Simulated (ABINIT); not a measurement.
Crystal: YN.

```
CELL_PARAMETERS angstrom
0.00000 2.64799 2.64799
2.64799 0.00000 2.64799
2.64799 2.64799 0.00000
ATOMIC_POSITIONS crystal
Y 0.00000 0.00000 0.00000
N 0.25000 0.25000 0.25000
```

The cell comes from a database or a generator and needn't be the stable form of this composition.

Program: ABINIT 10.8.3 (patched build). Alike in all runs: task band structure; no spin polarisation; cell as given; k mesh 9 × 9 × 9; smearing fermi-dirac 0.05 eV.

Q: Order these runs on this cell by their band gap on the k mesh, lowest first.
A. level TB-mBJ; potentials or basis JTH PAW LDA v2.0; cutoff (eV) 844; fine-grid cutoff 1442.2 eV
B. level PBEsol; potentials or basis JTH PAW PBE v2.0; cutoff (eV) 707; fine-grid cutoff 1306.15 eV
C. level r2SCAN; potentials or basis JTH PAW PBE v2.0; cutoff (eV) 844; fine-grid cutoff 1442.2 eV

A: B (2.00 eV), C (2.46 eV), A (3.53 eV).

Caveats: the constant c of TB-mBJ comes from the pseudo density here, which moves gaps by up to 0.3 eV between sets of potentials (some runs).

A k mesh can miss the band edges.

Runs at the PBE level aren't shown here.

Wall time of the runs with 2 atoms in the input: PBEsol band structure, 34 s; r2SCAN band structure, 2 min; TB-mBJ band structure, 4 min. They ran on one thread of AMD EPYC 9R45 (Zen 5). Launch command: `abinit run.abi > log 2>&1`. Each time covers all that its run computed. The hosts were shared with other jobs, which can slow a run.
